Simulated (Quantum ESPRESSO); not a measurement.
Crystal: LiBi.

```
CELL_PARAMETERS angstrom
3.32059 0.00000 0.00000
0.00000 3.32059 0.00000
0.00000 0.00000 4.31979
ATOMIC_POSITIONS crystal
Bi 0.00000 0.00000 0.00000
Li 0.50000 0.50000 0.50000
```

The cell comes from a database or a generator and needn't be the stable form of this composition.

```yaml
Program: Quantum ESPRESSO 7.5
Task: single point
Functional: PBE
Potentials_or_basis: SSSP 1.3 efficiency PBE
Cutoff: 748 eV
Density_cutoff: 5987 eV
k_mesh: 8 × 8 × 6
Occupations: fermi-dirac, width 0.05 eV
Spin: no spin polarisation
```

On this cell: pressure 0.4 GPa; largest force under 0.003 eV/Å; band gap on the k mesh none (metal or under the smearing width).

The same run follows on a disturbed copy (atoms moved at random, drawn with an rms of 0.05 Å):

```
Bi Li
1.0
     3.32059    0.00000    0.00000
     0.00000    3.32059    0.00000
     0.00000    0.00000    4.31979
Bi Li
1 1
Direct
  0.00374 0.99015 0.99221
  0.50324 0.50715 0.49571
```

**Question.** What does the disturbed cell give?

**Answer.** The energy (extrapolated to zero smearing) moves by +0.7 meV/atom; pressure 0.5 GPa; largest force 0.047 eV/Å; band gap on the k mesh none (metal or under the smearing width).

Forces on the atoms (eV/Å):
```
Bi  -0.001  0.041  0.023
Li   0.001 -0.041 -0.023
```

Stress tensor (GPa, compression positive):
```
 1.08  0.00  0.00
 0.00  1.08  0.01
 0.00  0.01 -0.76
```

Caveats: spin-orbit coupling is left out, which moves the levels of the heavy elements.

Of two timed runs behind this (PBE single point; inputs of 2 atoms), the shorter needed 33 s of wall time and the longer 87 s, on one thread of Arm Neoverse V1. Launch command of the longer: `OMP_NUM_THREADS=1 pw.x -in pw.in > pw.out`. The hosts were shared with other jobs.
